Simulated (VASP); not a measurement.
Write the native input for VASP 6.6.1 that does the following.

* Task: density of states
* Functional: r2SCAN
* Dispersion: D3(BJ)
* Potentials or basis: VASP PAW PBE potentials, release 64 (Al)
* Cutoff: 500 eV
* k mesh: 8 × 8 × 8
* Occupations: tetrahedron
* Spin: no spin polarisation
* Further INCAR settings: ALGO = Normal; EDIFF = 1e-07

The structure of Al lies in Al.cif:

```cif
data_Al
_cell_length_a 3.18243738
_cell_length_b 3.18243738
_cell_length_c 3.18243738
_cell_angle_alpha 90.00000000
_cell_angle_beta 90.00000000
_cell_angle_gamma 90.00000000
_space_group_name_H-M_alt 'P-1'
_space_group_name_Hall '-P 1'
_space_group_IT_number 2
loop_
_space_group_symop_operation_xyz
'x,y,z'
'-x,-y,-z'
loop_
_atom_site_label
_atom_site_type_symbol
_atom_site_symmetry_multiplicity
_atom_site_Wyckoff_symbol
_atom_site_fract_x
_atom_site_fract_y
_atom_site_fract_z
_atom_site_occupancy
Al1 Al 2 i 0.4254911700 0.3151724500 0.2858184800 1
```

The structure of Al lies in POSCAR:

```
Al
 1.0000000000000000
     3.1824373800000001    0.0000000000000000    0.0000000000000000
     0.0000000000000000    3.1824373800000001    0.0000000000000000
     0.0000000000000000    0.0000000000000000    3.1824373800000001
 Al 
   2
Cartesian
  1.3540990042679346  1.0030165860261810  0.9095994146467824
  1.8283383757320657  2.1794207939738190  2.2728379653532178
```

This isn't the form of Al at room conditions, which is fcc.

The cell isn't the ideal one: a zone-boundary wave of random shape, sigma 0.4 Å.

The input as run:

INCAR

```
PREC = Accurate ; ENCUT = 500
EDIFF = 1E-7 ; ISMEAR = -5
SIGMA = 0.1 ; LREAL = F
LASPH = T ; NELM = 60
ALGO = Normal ; ISIF = 2
LWAVE = F ; LCHARG = F
METAGGA = R2SCAN ; LMIXTAU = T
IVDW = 12 ; VDW_S6 = 1.0
VDW_S8 = 0.78981345 ; VDW_A1 = 0.49484001
VDW_A2 = 5.73083694 ; LORBIT = 11
NEDOS = 1001
```

KPOINTS

```
regular mesh
0
Gamma
  8 8 8
```

Potentials or basis: VASP PAW PBE potentials, release 64 (Al).

Run with:

```sh
$ ase convert -i cif -o vasp Al.cif POSCAR
$ cat potpaw_PBE.64/Al/POTCAR > POTCAR
$ mpirun -np 1 vasp_std > vasp.out
```

Results of the run:

| Property | Result |
| --- | --- |
| Pressure | 47.9 GPa |
| Largest force | 12.046 eV/Å |
| Band gap on the k mesh | none (metal or under the smearing width) |
| Valence electrons inside the program's atomic spheres | Al 1.03 |
| Dispersion energy per atom | -0.163 eV |

Caveat: the pressure on the cell as given is tens of GPa; the PAW data sets were made with another functional, which shifts forces and pressure a little; pairwise dispersion overbinds metals, which lowers pressure and volume; tetrahedron occupations give inexact forces and stress in metals.

It took 90 s on 1 thread of Intel(R) Xeon(R) Platinum 8488C (Sapphire Rapids), with other jobs on the host, peak memory 0.18 GiB.
